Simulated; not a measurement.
Rb: what changed settings do

All trials start from this input:

```yaml
crystal:
  lattice:
    - [0.0, 3.63988467, 3.63988467]
    - [3.63988467, 0.0, 3.63988467]
    - [3.63988467, 3.63988467, 0.0]
  atoms:
    - { symbol: Rb, position: [0.0, 0.0, 0.0] }
basis:
  ecutwfc: 420
kpoints:
  mp_grid: { grid: [4, 4, 4] }
hamiltonian:
  xc: pbe
scf:
  occupations: { method: gaussian, width: 0.1 }
output:
  forces: true
  stress: true
  eigenvalues: true
```

Command:

```bash
dft run input.yaml --threads 1 --pin off --max-ram 1331MiB --backend cpu --events-out ev --progress --plain --runs-dir out
```

The run converges in 6 SCF iterations on 8 irreducible k-points: pressure -0.10 GPa, no gap.

These settings were drawn at random to show what each does; none of the numbers is a converged property of the crystal. Each trial's input is given as a difference from the reference's; energies are extrapolated to zero smearing where there is one, and pressure is positive in compression. Charged cells sit in a uniform background, and their pressures hang on that convention.

Trial 1:

```diff
 crystal:
   atoms:
-    - { symbol: Rb, position: [0.0, 0.0, 0.0] }
+    - { symbol: Rb, position: [-0.0686834949, 0.0686834949, 0.0686834949] }
+total_charge: -2
 basis:
-  ecutwfc: 420
+  ecutwfc: 0
 kpoints:
-  mp_grid: { grid: [4, 4, 4] }
+  mp_grid: { grid: [2, 2, 2], shift: [0.5, 0.5, 0] }
 scf:
+  lower_state_search: standard
+  mixing: { algorithm: msr1, beta: 0.55, ndim: 12, preconditioner: kerker }
+  initial_density: { chi_scale: 0, normalization: atom }
+  max_iter: 68
+accuracy: high
```

The program refuses the input:

```text
Error: invalid value for `basis.ecutwfc`: must be finite and > 0; got 0 eV
```

Next try, with these keys changed back:

```diff
 basis:
-  ecutwfc: 0
+  ecutwfc: 420
```

The run converges in 12 SCF iterations on 3 irreducible k-points: pressure -3.19 GPa (with the neutralising background of the charged cell), no gap. It warns that the mesh lowers the symmetry.

Trial 2:

```diff
 basis:
-  ecutwfc: 420
+  ecutwfc: "10 Ha"
 kpoints:
-  mp_grid: { grid: [4, 4, 4] }
+  mp_grid: { kspacing: 0.75 }
 scf:
+  lower_state_search: "off"
+  convergence: { dr2_threshold: "1e-2 eV" }
 output:
-  forces: true
+  forces: false
```

The run converges in 6 SCF iterations on 3 irreducible k-points: energy 266 meV per atom above the reference, pressure -0.15 GPa, no gap. It warns that the cutoff lies under the recommended one, 420 eV for these potentials; that the SCF threshold is loose for the stress.

Trial 3:

```diff
 kpoints:
-  mp_grid: { grid: [4, 4, 4] }
+  mp_grid: { grid: [4, 4, 4], shift: [0.25, 0.25, 0.25] }
 scf:
+  lower_state_search: "off"
```

The run converges in 6 SCF iterations on 20 irreducible k-points: energy 25.8 meV per atom below the reference, pressure -0.11 GPa, no gap. It warns that the mesh lowers the symmetry.

Trial 4:

```diff
 kpoints:
-  mp_grid: { grid: [4, 4, 4] }
+  mp_grid: { kspacing: 0.91 }
 hamiltonian:
+  dispersion: d3bj
 scf:
+  n_extra_bands: 30
+  max_iter: 80
+  convergence: { dr2_threshold: "1e-6 eV" }
+relax:
+  adjacent_minimum: "off"
+  f_tol: 0.01
+  max_steps: 10
+  cell: { fix: [volume] }
```

The program refuses the input:

```text
Error: inconsistent input (relax.cell.fix, crystal.symmetry): fixing [volume] (`angles` and `shape` written out) leaves nothing of the cell free to relax: remove `relax.cell` for a fixed-cell relaxation, or fix less. These quantities alone would leave part of the cell free, but the crystal's symmetry holds that part …
```

Next try, with these keys changed back:

```diff
-relax:
-  adjacent_minimum: "off"
-  f_tol: 0.01
-  max_steps: 10
-  cell: { fix: [volume] }
```

The run converges in 6 SCF iterations on 3 irreducible k-points: pressure -0.31 GPa, no gap. It warns that the SCF threshold is loose for the forces; that the SCF threshold is loose for the stress.

Trial 5:

```diff
 basis:
-  ecutwfc: 420
+  ecutwfc: 280
+  ecutrho_ratio: 10
 hamiltonian:
+  dispersion: d4
 scf:
-  occupations: { method: gaussian, width: 0.1 }
+  occupations: { method: cold, width: 0.039 }
```

The run converges in 6 SCF iterations on 8 irreducible k-points: pressure -0.24 GPa, no gap. It warns that the cutoff lies under the recommended one, 420 eV for these potentials.

Trial 6:

```diff
 hamiltonian:
-  xc: pbe
+  xc: revpbe
 scf:
+  mixing: { ndim: 2 }
+  max_iter: 75
```

The run converges in 6 SCF iterations on 8 irreducible k-points: pressure 0.12 GPa, no gap.

Trial 7 (left-handed cell):

```diff
 crystal:
   lattice:
-    - [0.0, 3.63988467, 3.63988467]
-    - [3.63988467, 0.0, 3.63988467]
-    - [3.63988467, 3.63988467, 0.0]
+    - [3.63988467, 0.0, 3.63988467]
+    - [0.0, 3.63988467, 3.63988467]
+    - [3.63988467, 3.63988467, 0.0]
 scf:
-  occupations: { method: gaussian, width: 0.1 }
+  occupations: { method: tetrahedron_uncorrected }
+  lower_state_search: "off"
+  max_iter: 54
```

The run converges in 6 SCF iterations on 8 irreducible k-points: energy 91.7 meV per atom above the reference, pressure -0.05 GPa, no gap. It warns that the printed bands weren't solved further after the SCF.

Trial 8 (volume scaled):

```diff
 crystal:
   lattice:
-    - [0.0, 3.63988467, 3.63988467]
-    - [3.63988467, 0.0, 3.63988467]
-    - [3.63988467, 3.63988467, 0.0]
+    - [0.0, 3.4998938843, 3.4998938843]
+    - [3.4998938843, 0.0, 3.4998938843]
+    - [3.4998938843, 3.4998938843, 0.0]
 basis:
-  ecutwfc: 420
+  ecutwfc: 310
```

The run converges in 6 SCF iterations on 8 irreducible k-points: energy 2.89 meV per atom above the reference, pressure 0.23 GPa, no gap. It warns that the cutoff lies under the recommended one, 420 eV for these potentials.

Trial 9:

```diff
 basis:
-  ecutwfc: 420
+  ecutwfc: "9 Ha"
 kpoints:
-  mp_grid: { grid: [4, 4, 4] }
+  mp_grid: { grid: [1, 1, 1] }
 scf:
+  mixing: { algorithm: msr1, beta: 0.032 }
+  initial_density: { chi_scale: 0, normalization: atom }
+  max_iter: 67
```

The run converges in 6 SCF iterations on 1 irreducible k-point: energy 1.07 eV per atom below the reference, pressure -0.50 GPa (unreliable at so low a cutoff), no gap. It warns that the cutoff lies under the recommended one, 420 eV for these potentials.

Trial 10:

```diff
 basis:
-  ecutwfc: 420
+  ecutwfc: 630
 hamiltonian:
+  dispersion: none
 scf:
-  occupations: { method: gaussian, width: 0.1 }
+  occupations: { method: fermi }
+  n_extra_bands: 20
+  max_iter: 75
```

The program refuses the input:

```text
Error: YAML parse error: error: line 16 column 26: unknown occupation method `fermi` (expected fermi_dirac | gaussian | methfessel_paxton | cold | fixed | tetrahedron | tetrahedron_uncorrected | explicit)
```

Next try, with these keys changed back:

```diff
 scf:
-  occupations: { method: fermi }
+  occupations: { method: gaussian, width: 0.1 }
```

The run converges in 6 SCF iterations on 8 irreducible k-points: pressure -0.10 GPa, no gap.

Wall time of the runs, where recorded: revPBE single point, 2.1 s; PBE single point (8 runs), 0.93 to 3.6 s each; PBE+D3(BJ) single point, 2.2 s; PBE+D4 single point, 2.6 s. They ran on one thread (processor not recorded). The times give a sense of scale, and aren't a controlled comparison. The program was a development build.
